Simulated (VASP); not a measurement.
Crystal: BiClO.

```
Bi Cl O
1.0
     3.88551    0.00000    0.00000
     0.00000    3.88551    0.00000
     0.00000    0.00000    7.34890
Bi Cl O
2 2 2
Direct
  0.50000 0.00000 0.32904
  0.00000 0.50000 0.67096
  0.00000 0.50000 0.14720
  0.50000 0.00000 0.85280
  0.00000 0.00000 0.50000
  0.50000 0.50000 0.50000
```

```yaml
Program: VASP 6.6.1
Task: relaxation of cell and atoms
Functional: r2SCAN
Potentials_or_basis: VASP PAW PBE potentials, release 64 (Bi_d, Cl, O)
Cutoff: 600 eV
k_mesh: 8 × 8 × 4
Occupations: gaussian, width 0.03 eV
Spin: no spin polarisation
```

At the start: pressure 1.6 GPa; volume 18.49 Å³/atom.

Problem. How do energy, volume and symmetry change on relaxing?

Solution. Over 13 steps the energy falls by 2.7 meV/atom and the volume is 19.12 Å³/atom (+3.4 %); space group P4/nmm (No. 129, to 0.05 Å).

Step by step:
```
step  energy change (eV)  largest force (eV/Å)  pressure (GPa)  volume (Å³)
   1              0.0000                0.0672            1.61       110.95
   2             -0.0020                0.3197           -1.25       113.95
   3             -0.0080                0.1433            0.04       112.54
   4             -0.0098                0.0744            0.03       112.83
   5             -0.0108                0.0910           -0.02       113.39
   6             -0.0121                0.0803           -0.05       113.60
   7             -0.0147                0.0590           -0.11       114.22
   8             -0.0153                0.0215           -0.16       115.47
   9             -0.0158                0.0369           -0.15       115.00
  10             -0.0159                0.0236            0.20       114.49
  11             -0.0160                0.0296            0.07       114.69
  12             -0.0159                0.0406           -0.08       114.72
  13             -0.0160                0.0016            0.00       114.70
```

Final structure:
```
CELL_PARAMETERS angstrom
3.89740 0.00000 0.00000
0.00000 3.89740 0.00000
0.00000 0.00000 7.55118
ATOMIC_POSITIONS crystal
Bi 0.50000 0.00000 0.33310
Bi 0.00000 0.50000 0.66690
Cl 0.00000 0.50000 0.15426
Cl 0.50000 0.00000 0.84574
O 0.00000 0.00000 0.50000
O 0.50000 0.50000 0.50000
```

Caveat: the PAW data sets were made with another functional, which shifts forces and pressure a little.

Run time: the r2SCAN cell relaxation behind this (6 atoms in its input) took 27 min (wall time) on 2 MPI ranks of Intel Xeon Platinum 8488C (Sapphire Rapids). The command was `mpirun -np 2 vasp_std > vasp.out`. The host was shared with other jobs, which can slow a run.
